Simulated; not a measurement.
Input for the program (plane-wave DFT, PAW):

```yaml
crystal:
  lattice:
    - [-0.013755125, 3.225851915, 3.225657725]
    - [3.236143985, -0.02310861, 3.23501121]
    - [3.21753411, 3.216595525, -0.004498735]
  atoms:
    - { symbol: Ag, position: [0.0023281322, 0.0024764406, -0.0080071064] }
    - { symbol: I, position: [0.7476718678, 0.7475235594, 0.7580071064] }
basis:
  ecutwfc: 420
kpoints:
  mp_grid: { grid: [8, 8, 8] }
hamiltonian:
  xc: pbesol
scf:
  occupations: { method: gaussian, width: 0.02 }
output:
  forces: true
  stress: true
  eigenvalues: true
  populations: true
```

Run as
```bash
dft run input.yaml --threads 1 --pin off --max-ram 1331MiB --backend cpu --events-out ev --progress --plain --runs-dir out
```

These are results of an electronic-structure code, DFT PBEsol, scalar-relativistic, plane waves, PAW, not measurements.

From the run's log, abridged:

```
Pseudopotentials: kind: paw
Pseudopotential: Ag, paw, valence charge 19, recommended cutoff 420 eV (normal)
Pseudopotential: I, paw, valence charge 17, recommended cutoff 420 eV (normal)
Functional definition: PBEsol
Crystal: 2 atoms, lattice volume = 67.584 Å³
Basis set: ecut = 420 eV, 1347 PW (Γ), exchange–correlation on 64×64×64 points (8 copies of the dense FFT grid, shifted against one another)
Bands: 22, of which v1, the nominal top of the filled ones, is band 18 counted from 1 (17 counted from 0)
Symmetry: 1 space group operations
Space group: P1 (ITA 1), of the structure as read, at distance tolerance 4.1e-5 Å
k-points: 260 of 512 (time reversal used)
Initial density: superposition of atomic densities (neutral atoms: chi_scale 0, normalization atom), corrected by the library's trained network
Initial wavefunctions: pseudopotential atomic-orbital guess
Functional: x = pbesol(κ = 0.804, μ = 0.12345679), c = pbesol(β = 0.046)
SCF iter   1: F=—  HF=-14954.919526 eV  |F-HF|=—  |Δ(HF+E_count)|=         —  Δρ=4.43e-3  dr2=1.36e-2  ethr=1.77e-3  ⟨swp⟩=6.9  Hψ=28745  notcnv=0
SCF iter   2: F=—  HF=-14954.915894 eV  |F-HF|=—  |Δ(HF+E_count)|=   3.63e-3  Δρ=1.78e-3  dr2=1.53e-3  ethr=3.77e-5  ⟨swp⟩=2.9  Hψ=13673  notcnv=0
SCF iter   3: F=—  HF=-14954.915687 eV  |F-HF|=—  |Δ(HF+E_count)|=   2.08e-4  Δρ=7.62e-4  dr2=2.69e-4  ethr=4.26e-6  ⟨swp⟩=2.0  Hψ=11185  notcnv=0
SCF iter   4: F=—  HF=-14954.915717 eV  |F-HF|=—  |Δ(HF+E_count)|=   3.06e-5  Δρ=3.18e-4  dr2=3.66e-5  ethr=7.48e-7  ⟨swp⟩=2.0  Hψ=7648  notcnv=0
SCF iter   5: F=—  HF=-14954.915743 eV  |F-HF|=—  |Δ(HF+E_count)|=   2.58e-5  Δρ=4.96e-5  dr2=1.07e-6  ethr=1.02e-7  ⟨swp⟩=2.0  Hψ=8060  notcnv=0
SCF iter   6: F=-14954.915745 eV  HF=-14954.915745 eV  |F-HF|=6.03e-8  |Δ(HF+E_count)|=   1.64e-6  Δρ=7.26e-6  dr2=3.33e-8  ethr=2.78e-10  ⟨swp⟩=5.0  Hψ=28977  notcnv=0
SCF 1 converged in 6 iterations: F = -14954.915745 eV  dr2 = 3.33e-8
SCF converged after 6 iterations
Free energy (F): -14954.915745 eV
Harris-Foulkes:  -14954.915745 eV  (|F-HF|=6.03e-8)
Internal energy: -14954.915745 eV  (E = F + TS)
E sigma→0 (E₀):  -14954.915745 eV
Fermi energy:    7.491579 eV
--- Per-component energies (eV) ---
  E_band       = -778.937199
  E_kinetic    = 717.205198
  E_local      = -5483.240005  (includes V_loc(G=0)·N_el)
  E_nonlocal   = -3.488725
  E_hartree    = 2591.882788
  E_xc         = -309.131800
  E_vxc        = -360.526773  (∫ρ·V_xc dr)
  E_paw        = -8573.987559  (= ΣΔE_a)
  E_vpaw       = -832.656407  (= ΣTr[D̂ρ^β])
  E_aug_tail   = 0.000306  (compensation charges beyond the density's cutoff)
  E_ewald      = -3894.890829
  E_core_change = 0.734881  (= ΣΔE_core)
  E_smearing   =  0.000000  (= −TS)
--- Forces (eV/Å), atoms counted from 1 ---
  atom   1  Ag     0.09590606     0.07347826    -0.01745915
  atom   2  I     -0.09583000    -0.07340884     0.01743819
--- Stress (GPa, compression-positive) ---
       -0.218359       0.012886       0.294271
        0.012886      -0.210408       0.443259
        0.294270       0.443259      -0.196638
  P = ⅓ Tr σ = -0.2085 GPa (-2.085 kbar)
--- Band table (eV; the first three rows and the last of 260) ---
  k-point 0: bands = ["-83.6671", "-47.2132", "-47.2097", "-47.1996", "-37.9686", "-37.9681", "-37.9583", "-37.9577", "-37.9576", "-6.0576", "2.5055", "2.5246", "2.6385", "3.7367", "3.7377", "6.8311", "6.8786", "6.9070", "8.0762", "12.4869", "12.5537", "12.6076"]
  k-point 1: bands = ["-83.6671", "-47.2132", "-47.2097", "-47.1996", "-37.9686", "-37.9681", "-37.9583", "-37.9577", "-37.9576", "-6.0157", "2.5281", "2.5471", "2.6105", "3.7348", "3.7356", "6.1393", "6.7721", "6.7980", "8.7039", "12.3135", "12.6622", "12.7566"]
  k-point 2: bands = ["-83.6671", "-47.2132", "-47.2097", "-47.1997", "-37.9686", "-37.9681", "-37.9582", "-37.9577", "-37.9576", "-5.9116", "2.5649", "2.5884", "2.5998", "3.7395", "3.7404", "5.1241", "6.5267", "6.5474", "9.3336", "12.4563", "12.9372", "13.0250"]
  k-point 259: bands = ["-83.6671", "-47.2133", "-47.2097", "-47.1996", "-37.9689", "-37.9680", "-37.9582", "-37.9577", "-37.9576", "-5.7439", "2.5482", "2.7536", "2.7996", "3.7512", "3.7755", "3.8730", "6.0319", "6.1184", "9.5281", "12.9507", "13.1093", "14.0142"]
--- Löwdin populations: 2 sites ---
  site symbol q [e]
     0     Ag     18.5388
     1      I     17.3178
  spilling = 0.003982 (of n_electrons = 36.000000)
```

Self-consistency was reached.

The PBEsol single point behind this (2 atoms in its input) took 82 s (wall time) on one thread (processor not recorded). The program was a development build.
